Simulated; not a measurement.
# Convergence of TiSi with the half-step-shifted k-point mesh

Computed with DFT PBEsol, scalar-relativistic, plane waves, PAW.

```xyz
2
Lattice="3.7989 0.0000 0.0000 0.0000 1.8067 2.1395 0.0000 -1.8067 2.1395" Properties=species:S:1:pos:R:3 pbc="T T T"
Ti    0.0000    0.0000    0.1919
Si    1.8995    0.0000    2.3819
```

* plane-wave cutoff: 420 eV
* occupation rule: Gaussian smearing, 0.1 eV
* spin treatment: unpolarised

The atoms are held and the half-step-shifted k-point mesh is swept. Energies are extrapolated to zero smearing and count from the reference run, 12×16×16 Γ-centred mesh, Gaussian smearing 0.1 eV. The cell isn't necessarily relaxed at this level. Pressure is positive in compression.

```tsv
shifted mesh	ΔE (meV/atom)	P (GPa)	largest change of a force component (eV/Å)	irreducible points
8×10×10	?	?	?	?
10×12×12	0.49	-4.46	0.000	210
10×14×14	-0.31	-4.51	0.001	280
```

Q: Fill in the withheld rows.

A: The withheld rows:

```json
{"shifted mesh": "8×10×10", "ΔE (meV/atom)": "0.46", "P (GPa)": "-4.45", "largest change of a force component (eV/Å)": "0.003", "irreducible points": "120"}
```

Cost: 3 runs of about 0.44 core-minutes in all, on Intel Xeon Processor @ 2.70GHz (shared hosts).